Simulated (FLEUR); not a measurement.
**MgSe in FLEUR: convergence with fermiSmearingEnergy**

Input of the first run (fermiSmearingEnergy 0.4 eV); the others differ in this setting and in those tied to it:

File inp.xml:

```xml
<?xml version="1.0" encoding="UTF-8" standalone="no"?>
<fleurInput fleurInputVersion="0.39">
   <comment>
      MgSe                                                                                                
   </comment>
   <calculationSetup>
      <cutoffs Kmax="4.01" Gmax="12.4" GmaxXC="12.4" numbands="0"/>
      <scfLoop itmax="60" minDistance="0.00001" maxIterBroyd="15" imix="Anderson" alpha="0.05" precondParam="0.0" spinf="2.0" sdNocoIR="T"/>
      <coreElectrons ctail="T" frcor="F" kcrel="0" coretail_lmax="0"/>
      <xcFunctional name="vwn" relativisticCorrections="F"/>
      <magnetism jspins="1"/>
      <soc l_soc="F" theta="0.0" phi="0.0" spav="F"/>
      <expertModes spex="0" secvar="F"/>
      <geometryOptimization l_f="T" forcealpha="1.0" forcemix="BFGS" epsdisp="0.0005" epsforce="0.0002"/>
      <ldaU l_linMix="F" mixParam="0.05" spinf="1.0"/>
   </calculationSetup>
   <cell>
      <bzIntegration valenceElectrons="26.0" mode="hist" fermiSmearingEnergy="0.01469973">
         <kPointListSelection listName="default-1"/>
         <!-- k-points included here -->
         <xi:include xmlns:xi="http://www.w3.org/2001/XInclude" href="kpts.xml"> </xi:include>
      </bzIntegration>
      <!-- symmetry operations included here -->
      <xi:include xmlns:xi="http://www.w3.org/2001/XInclude" href="sym.xml"> </xi:include>
      <bulkLattice scale="1.0">
         <bravaisMatrix>
            <row-1>    0.0000000000000000     5.6104602257781799     5.6104602257781799</row-1>
            <row-2>    5.6104602257781799     0.0000000000000000     5.6104602257781799</row-2>
            <row-3>    5.6104602257781799     5.6104602257781799     0.0000000000000000</row-3>
         </bravaisMatrix>
      </bulkLattice>
   </cell>
   <atomSpecies>
      <species name="Selenium (Se)" element="Se" atomicNumber="34">
         <mtSphere radius="2.35" gridPoints="783" logIncrement="0.016"/>
         <atomicCutoffs lmax="9" lnonsphr="7"/>
         <electronConfig flipSpins="F">
            <coreConfig>(1s1/2) (2s1/2) (2p1/2) (2p3/2) (3s1/2) (3p1/2) (3p3/2)</coreConfig>
            <valenceConfig>(3d3/2) (3d5/2) (4s1/2) (4p1/2) (4p3/2)</valenceConfig>
            <stateOccupation state="(4p1/2)" spinUp="0.666667" spinDown="0.666667"/>
            <stateOccupation state="(4p3/2)" spinUp="1.333333" spinDown="1.333333"/>
         </electronConfig>
         <energyParameters s="4" p="4" d="4" f="4"/>
         <lo type="SCLO" l="2" n="3" eDeriv="0"/>
         <lo type="SCLO" l="0" n="4" eDeriv="2"/>
         <lo type="SCLO" l="1" n="4" eDeriv="2"/>
         <lo type="SCLO" l="3" n="4" eDeriv="2"/>
      </species>
      <species name="Magnesium (Mg)" element="Mg" atomicNumber="12">
         <mtSphere radius="2.07" gridPoints="691" logIncrement="0.016"/>
         <atomicCutoffs lmax="8" lnonsphr="6"/>
         <electronConfig flipSpins="F">
            <coreConfig>(1s1/2)</coreConfig>
            <valenceConfig>(2s1/2) (2p1/2) (2p3/2) (3s1/2)</valenceConfig>
         </electronConfig>
         <energyParameters s="3" p="2" d="3" f="4"/>
         <lo type="SCLO" l="0" n="2" eDeriv="0"/>
         <lo type="HELO" l="1" n="3" eDeriv="0"/>
         <lo type="HELO" l="1" n="3" eDeriv="1"/>
         <lo type="SCLO" l="2" n="3" eDeriv="2"/>
         <lo type="SCLO" l="3" n="4" eDeriv="2"/>
      </species>
   </atomSpecies>
   <atomGroups>
      <atomGroup species="Selenium (Se)">
         <relPos label="                   1">-.2556380000 -.2486560000 -.2491800000</relPos>
         <force calculate="T" relaxXYZ="TTT"/>
      </atomGroup>
      <atomGroup species="Magnesium (Mg)">
         <relPos label="                   2">-.0042110000 .0054250000 .0075020000</relPos>
         <force calculate="T" relaxXYZ="TTT"/>
      </atomGroup>
   </atomGroups>
   <output dos="F" band="F" slice="F">
      <checks vchk="F" cdinf="F"/>
      <bandDOS minEnergy="-.5*Htr" maxEnergy="0.5*Htr" sigma="0.015" storeEVData="T"/>
      <vacuumDOS vacdos="F" integ="F" star="F" nstars="0" locx1="0.0" locy1="0.0" locx2="0.0" locy2="0.0" nstm="0" tworkf="0.0"/>
      <unfoldingBand unfoldBand="F" supercellX="1" supercellY="1" supercellZ="1"/>
      <plotting iplot="0" polar="F">
         <plot TwoD="T" vec1="  1.0  0.0  0.0" vec2="  0.0  1.0  0.0" vec3="  0.0  0.0  1.0" zero="  0.0  0.0  0.0" file="plot"/>
      </plotting>
      <chargeDensitySlicing numkpt="0" minEigenval="0.0" maxEigenval="0.0" nnne="0" pallst="F"/>
      <specialOutput eonly="F"/>
      <moessbauerParams electricFieldGradient="T" isomerShift="T" coreHyperfine="T" valenceHyperfine="T"/>
      <magneticCircularDichroism mcd="F" energyLo="-10.0" energyUp="0.0"/>
   </output>
  <!-- We include the file relax.xml here to enable relaxations (see documentation) -->
  <xi:include xmlns:xi="http://www.w3.org/2001/XInclude" href="relax.xml"> <xi:fallback/> </xi:include>
</fleurInput>
```

The input crystal.txt:

```
MgSe
&input cartesian=F /
0.0000000000  2.9689276942  2.9689276942
2.9689276942  0.0000000000  2.9689276942
2.9689276942  2.9689276942  0.0000000000
1.8897261246
1.0 1.0 1.0

2
34 0.7443620000  0.7513440000  0.7508200000
12 -0.0042110000  0.0054250000  0.0075020000

&kpt div1=4 div2=4 div3=4 gamma=T /
```

Potentials or basis: all-electron, FLAPW.

Launch:

```console
$ inpgen -f crystal.txt -profile fastHighL
$ # inp.xml edited to the form shown
$ fleur_MPI
```

The cell isn't the ideal one: atoms moved at random.

The cell comes from a database or a generator and needn't be the stable form of this composition.

Hardware: 1 thread of Intel(R) Xeon(R) 6975P-C (Granite Rapids) (shared host).

```tsv
fermiSmearingEnergy	energy less the tightest run, at zero smearing (meV/atom)	gap on the mesh (eV)	SCF cycles	CPU time (s)	peak memory (GiB)
0.4 eV	6.05	2.337	16	79	0.17
0.3 eV	1.51	2.333	15	74	0.17
0.2 eV	0.14	2.332	15	74	0.17
0.1 eV	0.00	2.332	15	74	0.17
0.05 eV	0.00	2.332	15	74	0.17
0.025 eV	0.00	2.332	15	74	0.17
0.01 eV	0.00	2.332	15	74	0.17
```

Against the tightest run, the energy stays within 1 meV/atom from 0.2 eV on; the gap on the mesh stays within 0.01 eV from 0.4 eV on. The tightest run that finished is the yardstick and may itself not be fully converged.

Caveat, for the tightest run too: the k mesh is coarse (spacing up to 0.46 Å⁻¹), so the values aren't converged.
